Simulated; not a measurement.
COS on a (110) slab of ZnS (F-43m (No. 216)), 4 planes, outer planes ZnS (top) and ZnS (bottom), 1 a cell of 40.9 Å², relaxed and still whole (its atoms last):

```yaml
crystal:
  lattice:
    - [7.60169, 0.00000, 0.00000]
    - [0.00000, 5.37521, 0.00000]
    - [0.00000, 0.00000, 23.70127]
  atoms:
    - { symbol: Zn, position: [0.25000, 0.50000, 0.33753] }
    - { symbol: Zn, position: [0.75000, 0.50000, 0.33753] }
    - { symbol: S, position: [0.50000, 0.25000, 0.33753] }
    - { symbol: S, position: [0.00000, 0.25000, 0.33753] }
    - { symbol: Zn, position: [0.50000, 0.00000, 0.41772] }
    - { symbol: Zn, position: [0.00000, 0.00000, 0.41772] }
    - { symbol: S, position: [0.75000, 0.75000, 0.41772] }
    - { symbol: S, position: [0.25000, 0.75000, 0.41772] }
    - { symbol: Zn, position: [0.75104, 0.50274, 0.50124] }
    - { symbol: Zn, position: [0.24797, 0.50095, 0.50076] }
    - { symbol: S, position: [0.99913, 0.25021, 0.49840] }
    - { symbol: S, position: [0.49995, 0.25314, 0.49846] }
    - { symbol: Zn, position: [0.99876, 0.94688, 0.56599] }
    - { symbol: Zn, position: [0.50028, 0.93468, 0.56133] }
    - { symbol: S, position: [0.25009, 0.73130, 0.58333] }
    - { symbol: S, position: [0.74889, 0.73000, 0.58465] }
    - { symbol: O, position: [0.34245, 0.22434, 0.67956] }
    - { symbol: C, position: [0.19090, 0.23676, 0.67284] }
    - { symbol: S, position: [0.98625, 0.25373, 0.66358] }
```

Computed with DFT PBE+D3(BJ), scalar-relativistic, plane waves, PAW. Cutoff 420 eV; k points 2×3×1 on the computed 19-atom cell (Γ-centred); Gaussian smearing, width 0.05 eV; no spin polarisation. A dipole correction removes the field between periodic images along c.

It binds with 0.46 eV a molecule against the clean slab and the free molecule (no zero-point or thermal terms); its shortest contact is S–Zn 2.84 Å. Take first-order desorption with no barrier to adsorption, no reaction on the face and an assumed prefactor of 10^13 s⁻¹.

Q: How long does a molecule stay at 473 K?

A: τ = ν⁻¹·exp(E/k_BT) with k_BT = 0.0408 eV: E/k_BT = 11.3, so τ ≈ 8×10^-9 s. At about one hit a site a second (10⁻⁶ mbar) the coverage is near τ × 1 s⁻¹, so a layer needs roughly 1×10^2 mbar.

Q: Where does its peak lie in a desorption experiment heated at 2 K/s?

A: The peak obeys E/(k_B·T_p²) = (ν/β)·exp(−E/k_BT_p). Solving gives T_p ≈ 172 K (E/k_BT_p = 31.0). An error of 0.1 eV in E moves it by about 37 K, and larger molecules have larger prefactors, which lowers it.

Q: Is this physisorption or chemisorption?

A: The tightest contact, S–Zn 2.84 Å, is 1.25 times the sum of covalent radii, and deformation and lateral interaction add up to 0.00 eV; about 0.05 e cross the plane between them. It lies between the two: closer or more distorted than a van der Waals contact, longer than a covalent bond.

The clean reference is an ideal cut relaxed in this small cell. Real faces with dangling bonds reconstruct or are passivated, and a lower clean face would weaken the binding, shorten τ and lower T_p.

Wall time of the runs, where recorded: PBE+D3(BJ) cell relaxation (2 atoms), 3.5 s; PBE+D3(BJ) single point (3 runs, 3 to 19 atoms), 2.4 to 19 s each; PBE+D3(BJ) relaxation (5 runs, 3 to 19 atoms), 15 s to 14 min each. They ran on 4 threads of Arm Neoverse V1. Launch command of the longest: `dft run input.yaml --threads 4 --pin off --max-ram 10240MiB --backend cpu --events-out ev --progress --plain --runs-dir out`. The times give a sense of scale, and aren't a controlled comparison. The hosts were shared with other jobs. The program was a development build.
